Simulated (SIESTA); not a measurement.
Crystal: TiZn.

```
Zn Ti
1.0
     3.12375    0.00000    0.00000
     0.00000    3.12375    0.00000
     0.00000    0.00000    3.12375
Zn Ti
1 1
Cartesian
  0.0000 0.0000 0.0000
  1.5619 1.5619 1.5619
```

The cell comes from a database or a generator and needn't be the stable form of this composition.

| Quantity | Value |
| --- | --- |
| Program | SIESTA 5.4.2 |
| Task | single point |
| Functional | PBE |
| Potentials or basis | PseudoDojo 0.4 standard (PBE files) |
| Basis | DZP (energy shift 0.003 Ry; two zetas on semicore shells) |
| Grid cutoff | 800 Ry |
| Energy shift | 0.003 Ry |
| k mesh | 9 × 9 × 9 |
| Occupations | fermi-dirac, width 0.05 eV |
| Spin | no spin polarisation |

On this cell: pressure 1.6 GPa; largest force zero by symmetry; band gap on the k mesh 0.20 eV, indirect (least direct gap 0.37 eV).

The same run follows on a disturbed copy (atoms moved at random, drawn with an rms of 0.05 Å):

```
CELL_PARAMETERS angstrom
3.12375 0.00000 0.00000
0.00000 3.12375 0.00000
0.00000 0.00000 3.12375
ATOMIC_POSITIONS crystal
Zn 0.00299 0.01861 0.98731
Ti 0.51626 0.50351 0.50206
```

**Question.** What changes?

**Answer.** The energy moves by +9.0 meV/atom; pressure 1.8 GPa; largest force 0.467 eV/Å; band gap on the k mesh 0.21 eV, indirect (least direct gap 0.37 eV).

Forces in eV/Å, atoms in the order of the input:
```
Zn   0.250 -0.282  0.276
Ti  -0.250  0.281 -0.276
```

Stress tensor (GPa, compression positive):
```
 1.77 -0.16  0.15
-0.16  1.81 -0.16
 0.15 -0.16  1.70
```

Caveats: short orbitals over semicore shells can move pressures by several GPa; the valence orbitals were made in a potential fitted to the semicore shell under them, which widens gaps by tenths of an eV or more; an odd mesh through Γ misses points on the zone boundary, where band edges often lie; the basis of atomic orbitals isn't converged, which shifts pressures, moduli and gaps.

Of two timed runs behind this (PBE single point; inputs of 2 atoms), the shorter needed 53 s of wall time and the longer 60 s, on one thread of Arm Neoverse V2. Launch command: `siesta TiZn.fdf > TiZn.out 2>&1`. The hosts were shared with other jobs.
